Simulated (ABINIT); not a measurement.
Crystal: Nb3Au.

```xyz
8
Lattice="5.2150 0.0000 0.0000 0.0000 5.2150 0.0000 0.0000 0.0000 5.2150" Properties=species:S:1:pos:R:3 pbc="T T T"
Au    2.6075    2.6075    2.6075
Au    0.0000    0.0000    0.0000
Nb    0.0000    2.6075    1.3037
Nb    0.0000    2.6075    3.9112
Nb    2.6075    1.3037    0.0000
Nb    3.9112    0.0000    2.6075
Nb    2.6075    3.9112    0.0000
Nb    1.3037    0.0000    2.6075
```

* Program: ABINIT 10.8.3 (patched build)
* Task: single point
* Functional: PBE
* Potentials or basis: JTH PAW PBE v2.0
* Cutoff: 544 eV
* k mesh: 5 × 5 × 5
* Occupations: fermi-dirac, width 0.05 eV
* Spin: no spin polarisation

On this cell: pressure 2.3 GPa; largest force zero by symmetry; band gap on the k mesh none (metal or under the smearing width).

The same run follows on a disturbed copy (atoms moved at random, drawn with an rms of 0.05 Å):

```
Au Nb
1.0
     5.21500    0.00000    0.00000
     0.00000    5.21500    0.00000
     0.00000    0.00000    5.21500
Au Nb
2 6
Direct
  0.49465 0.50225 0.49394
  0.99785 0.00243 0.99379
  0.00169 0.50504 0.24060
  0.00734 0.49176 0.74278
  0.50343 0.24737 0.01591
  0.74076 0.00427 0.50261
  0.49987 0.75484 0.00398
  0.24776 0.99606 0.49584
```

Q: What changes?

A: The energy (extrapolated to zero smearing) moves by +8.9 meV/atom; pressure 2.6 GPa; largest force 0.652 eV/Å; band gap on the k mesh none (metal or under the smearing width).

Forces in eV/Å, atoms in the order of the input:
```
Au   0.356 -0.057  0.543
Au   0.092 -0.154  0.122
Nb  -0.229  0.006  0.185
Nb  -0.283  0.196  0.084
Nb  -0.185  0.291 -0.494
Nb   0.422 -0.110 -0.075
Nb   0.044 -0.335 -0.394
Nb  -0.217  0.163  0.029
```

Stress tensor (GPa, compression positive):
```
 2.58 -0.47 -0.02
-0.47  2.98 -0.03
-0.02 -0.03  2.25
```

Timing: of two timed runs behind this (PBE single point; inputs of 8 atoms), the shorter needed 60 s of wall time and the longer 6.5 min, on 4 MPI ranks of Arm Neoverse V2. Launch command: `mpirun --bind-to none -np 4 abinit run.abi > log 2>&1`. The hosts were shared with other jobs, which can slow a run.
